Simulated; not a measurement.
**Band structure of NaF**

```
Na F
1.0
     0.00000    2.32330    2.32330
     2.32330    0.00000    2.32330
     2.32330    2.32330    0.00000
Na F
1 1
Direct
  0.00000 0.00000 0.00000
  0.50000 0.50000 0.50000
```

Atom numbers follow the list: Na1, F2.

Structure: COD 9007459, as refined from experiment and not relaxed.

The calculation used DFT, PBE, all-electron LAPW, scalar-relativistic.

Settings: a Γ-centred 10×10×10 k mesh, Fermi–Dirac smearing of 0.02 eV, basis error target 0.5 meV/atom, no spin polarisation.

Points in fractions of the reciprocal vectors of this cell: Γ (0, 0, 0), X (0.5, 0, 0.5), U (0.625, 0.25, 0.625), K (0.375, 0.375, 0.75), L (0.5, 0.5, 0.5), W (0.5, 0.25, 0.75). The path joins them by straight lines in the order Γ–X–U–K–Γ–L–W–X; legs that retrace an earlier one aren't tabulated. Energies are in eV from the top of the valence band.

Q: Is there a gap, and where are the band edges?

A: 6.27 eV, direct at Γ.

Q: List the levels between -5 and 5 eV at the symmetry points.

A: 
Γ: 0.00 (×3)
X: -1.26, -0.40 (×2)
U: -1.04, -0.82, -0.36
K: -1.04, -0.82, -0.36
L: -1.56, -0.25 (×2)
W: -0.86 (×2), -0.56

Kohn–Sham gaps of semilocal functionals usually fall short of measured ones.

Run time: the run behind this (2 atoms in its input) took 7.8 s (wall time) on one thread (processor not recorded). The command was `dft run input.yaml --threads 1 --pin off --max-ram 2048MiB --backend cpu --events-out ev --progress --plain --runs-dir out`. The program was a development build.
